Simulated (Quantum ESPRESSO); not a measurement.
**NbC (Niobocarbide): relaxation of cell and atoms with LDA**

NbC (Niobocarbide):

```
Nb C
1.0
     0.00000    2.23455    2.23455
     2.23455    0.00000    2.23455
     2.23455    2.23455    0.00000
Nb C
1 1
Direct
  0.00000 0.00000 0.00000
  0.50000 0.50000 0.50000
```

- Program: Quantum ESPRESSO 7.5
- Task: relaxation of cell and atoms
- Functional: LDA
- Potentials or basis: SSSP 1.3 efficiency PBE
- Cutoff: 857 eV
- Density cutoff: 6884 eV
- k mesh: 10 × 10 × 10
- Occupations: fermi-dirac, width 0.05 eV
- Spin: no spin polarisation
- Target pressure: 10 GPa
- Form of the LDA correlation: PZ81
- Mixing beta: 0.5
- Most SCF iterations: 120
- SCF threshold: 4e-10 Ry
- Most ionic steps: 40
- Forc conv thr: 0.0004 Ry/bohr
- Etot conv thr: 1e-05 Ry
- Ion dynamics: bfgs
- Cell dynamics: bfgs
- Press conv thr: 0.3 kbar

```json
{"Relaxed volume": "10.57 Å³/atom", "Relaxed cell": "a = 3.103 Å, b = 3.103 Å, c = 3.103 Å, α = 60.00°, β = 60.00°, γ = 60.00°", "Space group after relaxing (to 0.05 Å)": "Fm-3m (No. 225)", "Energy change on relaxing (the enthalpy is what falls)": "+1.7 meV/atom", "Ionic steps": "5", "Pressure after relaxing": "10.0 GPa", "Band gap on the k mesh": "none (metal or under the smearing width)"}
```

Step by step:
| step | energy change (eV) | largest force (eV/Å) | pressure (GPa) | volume (Å³) |
| --- | --- | --- | --- | --- |
| 1 | 0.0000 | 0.0000 | -8.29 | 22.32 |
| 2 | 0.0974 | 0.0000 | 26.48 | 20.30 |
| 3 | -0.0009 | 0.0000 | 8.74 | 21.21 |
| 4 | 0.0031 | 0.0000 | 9.92 | 21.14 |
| 5 | 0.0034 | 0.0000 | 10.00 | 21.14 |

Final structure:
```
CELL_PARAMETERS angstrom
0.00000 2.19446 2.19446
2.19446 0.00000 2.19446
2.19446 2.19446 0.00000
ATOMIC_POSITIONS crystal
Nb 0.00000 0.00000 0.00000
C 0.50000 0.50000 0.50000
```

Levels at points of the mesh, in eV from the Fermi level:
| k point | band 5 | band 6 | band 7 | band 8 | band 9 | band 10 | band 11 | band 12 | band 13 | band 14 |
| --- | --- | --- | --- | --- | --- | --- | --- | --- | --- | --- |
| (0.00, 0.00, 0.00) | -13.52 | -1.37 | -1.37 | -1.37 | -0.17 | -0.17 | -0.17 | 0.46 | 0.46 | 8.45 |
| (0.00, 0.00, -0.50) | -9.46 | -7.84 | -5.36 | -5.36 | 2.39 | 2.39 | 3.92 | 6.09 | 9.61 | 9.61 |
| (0.00, -0.50, -0.50) | -12.22 | -4.45 | -3.73 | -1.22 | -1.22 | 2.25 | 3.60 | 3.60 | 7.30 | 10.81 |

It took 72 s on 1 thread of Arm Neoverse V2 (shared host), peak memory 0.16 GiB.

Caveat: the potentials were made for another functional, which shifts forces and pressure. Zero-point motion and thermal expansion aren't in these numbers.
